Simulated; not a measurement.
Stability checks on a candidate for SiRu

It was relaxed at this level from a Materials Project cell.

Theory: DFT PBE, scalar-relativistic, plane waves, PAW. Cutoff 420 eV, Γ-centred 18×18×18 mesh (2-atom cell), Gaussian smearing of 0.10 eV, no spin polarisation.

```xyz
2
Lattice="2.9365 0.0000 0.0000 0.0000 2.9365 0.0000 0.0000 0.0000 2.9365" Properties=species:S:1:pos:R:3 pbc="T T T"
Si    1.4683    1.4683    1.4683
Ru    0.0000    0.0000    0.0000
```

Energies over the elements count from the elements' standard structures at the same level, with no fitted energy shifts.

Q: These tests were run: energy against the elements; phonons at Γ; elastic tensor. What do they show?

A:

| test | result |
| --- | --- |
| energy against the elements | −0.63 eV/atom |
| phonons at Γ | lowest optical mode 224 cm⁻¹ |
| elastic tensor | least eigenvalue 76 GPa |

It fails none of these tests. Competing phases weren't compared here. Phonons away from Γ weren't computed.

The run for the phonons used an 18×18×18 k mesh and Fermi–Dirac smearing of 0.15 eV. The run for the elastic tensor used an 18×18×18 k mesh and Fermi–Dirac smearing of 0.15 eV.

Timing: 6 of the runs behind this took 0.49 to 81 s of wall time each (median 7 s), on one thread of Intel Xeon Platinum 8488C (Sapphire Rapids). Among them: PBE single point (2 runs), 0.49 to 1.3 s each; PBE elastic-constant run, 81 s. This isn't a like-for-like benchmark. The hosts were shared, and the program was a development build.
